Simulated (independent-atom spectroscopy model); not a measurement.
# Neutron scattering length density of SbPt₇

Material: SbPt₇, density 19.368 g/cm³ (from a DFT-relaxed cell). Computed from tabulated neutron scattering lengths and cross sections; absorption goes as the wavelength, and magnetic scattering is left out.

Input settings:

```yaml
task: "neutron"
elements: ["Sb", "Pt"]
counts: [1, 7]
density: 19.368   # g/cm^3
wavelength: 4.0   # A
hydrogen: "none present"
```

Wavelength 4 Å.

- Scattering length density: 5.71 × 10⁻⁶ Å⁻²
- Critical q: 0.0169 Å⁻¹
- Absorption coefficient: 1.34 cm⁻¹
- Incoherent coefficient: 0.00714 cm⁻¹
- N × coherent cross section (no crystal structure): 0.666 cm⁻¹
- 1/e length, absorption and incoherent: 7.40 mm
- X-ray scattering length density at Cu Kα (rₑNΣf₁, Henke): 125 × 10⁻⁶ Å⁻²
